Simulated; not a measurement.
# NiCl2: relaxing the atoms in a fixed cell

The start is NiCl2, a database structure at a slightly changed volume. Where does it settle when we relax the atoms in a fixed cell, and what is it like there?

Method: DFT, LDA, with U_eff = 5.34 eV on Ni d, collinear spin, plane waves, PAW.

### Step 1. The cell

Symmetry: R-3m, No. 166, trigonal system. The conventional cell has a = 3.475 Å, b = 3.475 Å, c = 17.361 Å, α = 90.00°, β = 90.00°, γ = 120.00°. Ni (site symmetry -3m) has 6 Cl at 2.42 Å as nearest neighbours. Cl (site symmetry 3m) is surrounded by 3 Ni at 2.42 Å.

Its coordinates follow in the input file.

It starts from an earlier solution of the starting cell (checkpoint.read).

### Step 2. The walk to rest

Input file input.yaml:

```yaml
crystal:
  lattice:
    - [0.0, 2.00638835, 11.57385916]
    - [3.47515099, 0.0, 0.0]
    - [0.0, -2.00637837, 5.78692958]
  atoms:
    - { symbol: Ni, position: [0.0, 0.0, 0.0] }
    - { symbol: Ni, position: [0.5, 0.5, 0.0] }
    - { symbol: Cl, position: [0.2551, 0.0, 0.2551] }
    - { symbol: Cl, position: [0.7551, 0.5, 0.2551] }
    - { symbol: Cl, position: [0.2449, 0.5, 0.7449] }
    - { symbol: Cl, position: [0.7449, 0.0, 0.7449] }
kpoints:
  mp_grid: { grid: [3, 5, 6], shift: [0, 0, 0] }
magnetization:
  spin_polarized: true
scf:
  occupations: { method: fermi_dirac, width: 0.067 }
  lower_state_search: "off"
hamiltonian:
  pseudopotentials: { kind: paw }
  xc: lda
  hubbard:
    projectors: all-electron-ortho-atomic
    sites: [{ species: Ni, l: d, u_eff: 5.34 }]
basis:
  ecutwfc: 420
  fft_grid_basis: typed
relax:
  max_steps: 80
  f_tol: 0.03
output:
  forces: true
  stress: true
  eigenvalues: true
  bader: true
  populations: true
  elf: true
  write_potential: true
  volumetric_format: npy
  dos:
    e_range: [-12, 8]
    de: 0.05
    projected: { site_lists: { Cl: [Cl], Ni: [Ni] } }
checkpoint:
  read: saved_state
```

Command:

```console
> dft run input.yaml --threads 2 --pin off --max-ram 4096MiB --backend cpu --events-out ev --progress --plain --runs-dir out
```

Before running it: what results should come out? Wanted: moves; energy gained; largest move; pressure left in the fixed cell; gap; least direct gap; gap on the mesh, spin up / down; Bader charges; net moment.

**Answer**, as computed:

| quantity | value |
| --- | --- |
| moves | 2 |
| energy gained | 19.4 meV/atom |
| largest move | 0.08 Å (Cl) |
| space group (0.01 Å), before / after | R-3m / R-3m |
| pressure left in the fixed cell | -2.3 GPa |
| gap (mesh) | 2.25 eV, between the spins |
| least direct gap | 2.85 eV |
| gap on the mesh, spin up / down | 5.06 / 2.70 eV |
| Bader charges | Ni +0.97, Cl -0.49 e |
| net moment | 4.00 μB per cell |
| largest moment | 1.57 μB on Ni (Bader basin) |

**Reading.** In the fixed cell the largest move of an atom is 0.08 Å; the energy fell by 19.4 meV per atom. The fixed cell still holds a mean pressure of -2.3 GPa, so it would shrink if let free. With 8 symmetry operations imposed, the end may be a saddle point towards distortions that break them. The levels show a gap of 2.25 eV, with the least direct gap at 2.85 eV; within 0.7 eV of the edges the states project mainly on Cl p (88 %) below and Ni d (75 %) and Cl p (23 %) above. The moments, up to 1.57 μB on Ni, are parallel: the net moment is 4.00 μB per cell against 4.05 μB of absolute spin density. By Bader's partition Ni gives up most (+0.97 e) and Cl takes most (-0.49 e).

Keep in mind: one start, so the state may not be the lowest; gaps of Fe, Co and Ni magnets can come out low on these datasets; the SCF threshold is loose for a stress.

Timing: the run behind this (6 atoms in its input) needed 63 s on 2 threads of Arm Neoverse V1. The host was shared, and the program was a development build.
